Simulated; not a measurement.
# Ideal shear of a crystal plane in Ga₂AsP

Method: DFT r2SCAN, scalar-relativistic, plane waves, PAW. The runs took a 500 eV cutoff, a Γ-centred 7×4×3 mesh and Gaussian smearing (0.05 eV). No spin polarisation. Energies are free energies at this smearing, counted from the undisturbed cell; pressure is positive in compression.

Zero of the scan (as given, not relaxed at this level; it stands at 0.0 GPa, and it needn't be the usual structure):

```
Ga P As
1.0
     1.96511   -3.40367    0.00000
     1.96511   -1.13456   -6.41726
     9.82555    3.40367    0.00000
Ga P As
6 3 3
Direct
  0.33007 0.00733 0.22797
  0.66341 0.00733 0.56130
  0.99674 0.00733 0.89464
  0.66999 0.49253 0.06295
  0.00332 0.49253 0.39628
  0.33665 0.49253 0.72961
  0.83336 0.12494 0.10379
  0.16669 0.12494 0.43712
  0.50003 0.12494 0.77046
  0.16658 0.62520 0.93709
  0.49991 0.62520 0.27043
  0.83324 0.62520 0.60376
```

The cut lies on the cell's a–b face, a (0 1 -1) plane (indices in the standard cell, whose axes needn't be the Cartesian ones shown) of area 25.61 Å², between layers 1.27 Å apart. Vector c is tilted by f times 1·a + 0·b (length 3.930 Å) with the atoms' Cartesian places fixed: one unrelaxed fault a cell. The traction is dγ/du, the slope of γ against the slip u in Å. Some rows repeat others by symmetry and weren't run.

| f | γ (mJ/m²) | traction (GPa) |
| --- | --- | --- |
| 0.0000 | 0 | 0.0 |
| 0.1000 | 505 | 26.9 |
| 0.2000 | 2277 | 65.7 |
| 0.3000 | 5798 | 112.5 |
| 0.4000 | 10496 | 110.5 |
| 0.5000 | 12962 | 0.0 |
| 0.6000 | 10496 | -110.5 |
| 0.7000 | 5798 | -112.5 |
| 0.8000 | 2277 | -65.7 |
| 0.9000 | 505 | -26.9 |

Task: Read off the first barrier and the stress needed to climb it, and compare with Frenkel's sinusoid.

Result: The first sampled maximum lies at f = 0.500, a slip of 1.97 Å, with γ ≈ 12962 mJ/m², which stands in for the unstable fault energy γ_us, and the steepest sampled slope before it is 112.5 GPa. A sinusoid γ = γ_us sin²(πu/λ) with its maximum there has λ = 3.93 Å and a largest slope πγ_us/λ = 103.6 GPa (1 mJ/m² per Å = 0.01 GPa). The stand-in is too high: the stress and forces give a traction of 224.4 GPa across the line at this point, so it is no saddle, and slip that bends off the line crosses lower.

Task: Is there a metastable fault on this line?

Result: Apart from points where γ returns to about zero, no local minimum shows among the samples, so at this sampling the line offers no fault for a dislocation to split on; a fault can still lie off the line.

The cut is rigid; relaxing the faces lowers these energies and usually the stresses.

Cost: 6 runs of about 7.7 core-minutes in all, on AMD EPYC 9R45 (Zen 5) (shared hosts).